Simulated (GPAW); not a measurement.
A run of GPAW 26.7.0:

run.py

```python
from ase import Atoms
from ase.eos import EquationOfState
from ase.io import Trajectory
from ase.units import GPa
from gpaw import GPAW, PW

atoms = Atoms(['Ta', 'Ru'],
              cell=[[1.654122, -2.341613, 0.0],
                    [1.654122, 2.341613, 0.0],
                    [0.0, 0.0, 4.162423]],
              scaled_positions=[[0.5, 0.5, 0.5],
                                [0.0, 0.0, 0.0]],
              pbc=True)

traj = Trajectory('eos.traj', 'w')
volumes, energies = [], []
for x in [0.94, 0.96, 0.98, 1.0, 1.02, 1.04, 1.06]:
    a = atoms.copy()
    a.set_cell(atoms.cell * x**(1 / 3), scale_atoms=True)
    calc = GPAW(mode=PW(600),
                xc='LDA',
                kpts={'size': (8, 8, 5), 'gamma': True},
                occupations={'name': 'fermi-dirac', 'width': 0.05},
                nbands=28,
                convergence={'density': 1e-05, 'energy': 1e-05},
                maxiter=150,
                txt=f'eos-{x:.2f}.txt')
    a.calc = calc
    energies.append(a.get_potential_energy(force_consistent=True))
    volumes.append(a.get_volume())
    p = -a.get_stress()[:3].mean() / GPa
    calc.write(f'eos-{x:.2f}.gpw')
    traj.write(a)
    print(f'{x:.2f} {volumes[-1]:10.4f} A^3 {energies[-1]:14.6f} eV {p:9.3f} GPa', flush=True)

v0, e0, B = EquationOfState(volumes, energies, eos='birchmurnaghan').fit()
print(f'V0 = {v0:.4f} A^3, E0 = {e0:.6f} eV, B0 = {B / GPa:.2f} GPa')
```

Potentials or basis: the program's PAW data sets (release 1.2.1) made for this functional, pw.

Launch:

```bash
$ OMP_NUM_THREADS=1 python run.py
```

Hardware: 1 thread of Arm Neoverse V2 (shared host).

Task: Estimate the wall time of this run.

Result: It took 3.6 min on 1 thread of Arm Neoverse V2 (shared host), peak memory 0.32 GiB. Counts: scf iterations 77, plane waves 1050, bands 28, k points 63.
